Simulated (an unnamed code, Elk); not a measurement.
## ThPb₃: Fourier components of the all-electron density

```xyz
4
Lattice="4.8550 0.0000 0.0000 0.0000 4.8550 0.0000 0.0000 0.0000 4.8550" Properties=species:S:1:pos:R:3 pbc="T T T"
Th    0.0000    0.0000    0.0000
Pb    0.0000    2.4275    2.4275
Pb    2.4275    0.0000    2.4275
Pb    2.4275    2.4275    0.0000
```

Atom numbers follow the list: Th1, Pb2, Pb3, Pb4.

The cell is COD entry 2310897, as deposited and not checked against the literature; nothing was relaxed.

Spin–orbit coupling is left out, though it moves levels of the heavy atoms by tenths of an eV or more.

Theory: DFT, PBE, all-electron APW+lo, Dirac cores, scalar-relativistic bands (Elk 11.2.3 with local patches).

Settings: a Γ-centred 6×6×6 k mesh, Fermi–Dirac smearing of 0.0544 eV, R·Kmax = 8 on the mean sphere radius, lmax = 10, no spin polarisation; local orbitals for empty d or f shells were added to the species files; the unnamed code's LAPW agrees with Elk's plain run of this crystal in finding no gap (where the two part, Elk's levels and gaps are left out).

|F| is in electrons for the cell listed above (4 atoms), for atoms at rest (no thermal factor, no anomalous dispersion); h k l refer to that cell's reciprocal vectors, one member of each set of equal d and |F|.

| h k l | count | d (Å) | sin θ/λ (1/Å) | F modulus (e) |
| --- | --- | --- | --- | --- |
| 0 0 1 | 6 | 4.8550 | 0.103 | 6.46 |
| 0 1 -1 | 12 | 3.4330 | 0.146 | 5.70 |
| 1 1 1 | 8 | 2.8030 | 0.178 | 290.47 |
| 0 0 2 | 6 | 2.4275 | 0.206 | 281.23 |
| 1 2 0 | 24 | 2.1712 | 0.230 | ? |
| 2 -1 -1 | 24 | 1.9820 | 0.252 | ? |
| 2 -2 0 | 12 | 1.7165 | 0.291 | 254.64 |
| 2 -1 2 | 24 | 1.6183 | 0.309 | 5.31 |
| 3 0 0 | 6 | 1.6183 | 0.309 | 5.30 |
| 0 3 -1 | 24 | 1.5353 | 0.326 | 5.26 |
| 3 -1 1 | 24 | 1.4638 | 0.342 | 240.15 |
| 2 2 2 | 8 | 1.4015 | 0.357 | 236.04 |
| 0 3 -2 | 24 | 1.3465 | 0.371 | 5.24 |
| 3 -1 -2 | 48 | 1.2976 | 0.385 | 5.28 |
| 4 0 0 | 6 | 1.2138 | 0.412 | 221.61 |
| 1 0 -4 | 24 | 1.1775 | 0.425 | 5.33 |
| 2 -3 -2 | 24 | 1.1775 | 0.425 | 5.32 |
| 0 3 -3 | 12 | 1.1443 | 0.437 | 5.33 |
| 1 4 -1 | 24 | 1.1443 | 0.437 | 5.30 |
| 1 -3 -3 | 24 | 1.1138 | 0.449 | ? |

Problem. Fill in the row 2 -1 -1.

Solution. |F| = 5.50 e.

Problem. Fill in the row 1 2 0.

Solution. |F| = 5.45 e.

Problem. Fill in the row 1 -3 -3.

Solution. |F| = 212.66 e.

Problem. What is F(000)?

Solution. The number of electrons in the cell, 336.

Wall time with 4 atoms in the input: unnamed code, 1.8 min on one thread (processor not recorded). Time covers all that its run computed. Some hosts were shared with other jobs. The unnamed code was a development build.
